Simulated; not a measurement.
**Stability of a relaxed cell of LiBH4**

Atoms and cell were relaxed at zero pressure (11.3 % in volume from the start). The relaxed cell:

```yaml
crystal:
  lattice:
    - [-6.27376, 0.00000, 0.00000]
    - [0.00000, -2.82521, 2.82131]
    - [0.00000, 2.82521, 2.82131]
  atoms:
    - { symbol: H, position: [0.75000, 0.17000, 0.74459] }
    - { symbol: H, position: [0.25000, 0.74459, 0.17000] }
    - { symbol: Li, position: [0.00000, 0.00943, 0.00943] }
    - { symbol: Li, position: [0.50000, 0.00943, 0.00943] }
    - { symbol: B, position: [0.75000, 0.01267, 0.48419] }
    - { symbol: B, position: [0.25000, 0.48419, 0.01267] }
    - { symbol: H, position: [0.90786, 0.83558, 0.46619] }
    - { symbol: H, position: [0.09214, 0.46619, 0.83558] }
    - { symbol: H, position: [0.59214, 0.83558, 0.46619] }
    - { symbol: H, position: [0.40786, 0.46619, 0.83558] }
    - { symbol: H, position: [0.75000, 0.22885, 0.26968] }
    - { symbol: H, position: [0.25000, 0.26968, 0.22885] }
```

Space group Ama2 (No. 40); conventional cell a = 6.274 Å, b = 5.650 Å, c = 5.643 Å, α = 90.00°, β = 90.00°, γ = 90.00°.

Method: r2SCAN, PAW datasets, plane waves to 500 eV, 3×5×5 Γ-centred mesh, fermi-dirac occupations of width 0.100 eV. Spin: none; no U, no spin-orbit coupling.

Where does it lie against the elements?

-0.353 eV an atom at 0 K against the elements' lowest computed crystals and the free molecules of gases, with no empirical correction.

Does it lie on the convex hull?

Among the phases that we computed and relaxed alike, the lowest mixture with other formulas is 56 % H2 + 22 % LiB₃ + 22 % LiH (shares of atoms). The cell lies 188 meV an atom below it, so this formula doesn't split. Another structure of the same formula lies 21 meV an atom lower, so this cell is a metastable form.

The start was: a database entry at a slightly scaled volume.

Caveats: differences under 20 meV an atom lie within the error of meshes and cutoff; the relaxation keeps the start's symmetry, so a distorted cell may lie lower; zero-point energy is left out, some tens of meV an atom in hydrides, and rivals outside our set may lie lower.

The run behind this (12 atoms in its input) took 1.7 min on 2 threads of Arm Neoverse N1. Command: `dft run input.yaml --threads 2 --pin off --max-ram 3584MiB --backend cpu --events-out ev --progress --plain --runs-dir out`. The host was shared with other jobs. The program was a development build.
